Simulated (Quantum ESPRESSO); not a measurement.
Write the native input for Quantum ESPRESSO 7.5 that does the following.

```
Task                      : single point
Functional                : PBE0
Potentials or basis       : SG15 PBE 1.2
Cutoff                    : 952 eV
Density cutoff            : 3810 eV
k mesh                    : 6 × 6 × 6
Occupations               : fixed
Spin                      : no spin polarisation
q mesh for exact exchange : 6 × 6 × 6
Cutoff for exact exchange : 1904.8 eV
Mixing beta               : 0.5
Most SCF iterations       : 120
SCF threshold             : 1e-07 Ry
```

The system is MgS (Niningerite).

```
CELL_PARAMETERS angstrom
0.00000 2.60165 2.60165
2.60165 0.00000 2.60165
2.60165 2.60165 0.00000
ATOMIC_POSITIONS crystal
S 0.50000 0.50000 0.50000
Mg 0.00000 0.00000 0.00000
```

The input as run:

pw.in

```
&CONTROL
  calculation = 'scf'
  prefix = 'pwscf'
  outdir = './tmp'
  pseudo_dir = './pseudo'
  tprnfor = .true.
  disk_io = 'nowf'
/
&SYSTEM
  ibrav = 0
  nat = 2
  ntyp = 2
  ecutwfc = 70
  nbnd = 12
  input_dft = 'pbe0'
  occupations = 'fixed'
  nqx1 = 6
  nqx2 = 6
  nqx3 = 6
  ecutfock = 140
/
&ELECTRONS
  conv_thr = 1d-07
  electron_maxstep = 120
  mixing_beta = 0.5
  adaptive_thr = .true.
/
ATOMIC_SPECIES
S     32.0600 S_ONCV_PBE-1.2.upf
Mg    24.3050 Mg_ONCV_PBE-1.2.upf
CELL_PARAMETERS angstrom
   0.0000000000    2.6016500000    2.6016500000
   2.6016500000    0.0000000000    2.6016500000
   2.6016500000    2.6016500000    0.0000000000
ATOMIC_POSITIONS crystal
S      0.5000000000    0.5000000000    0.5000000000
Mg     0.0000000000    0.0000000000    0.0000000000
K_POINTS automatic
6 6 6 0 0 0
```

Potentials or basis: SG15 PBE 1.2.

Launch:

```console
$ OMP_NUM_THREADS=1 mpirun -n 2 pw.x -nk 2 -in pw.in > pw.out
```

It gave:

The band gap on the k mesh is 4.53 eV, indirect (least direct gap 5.52 eV).

Run time: 11 min on 2 MPI ranks on Arm Neoverse V1 (shared host), peak memory 1.8 GiB a rank.
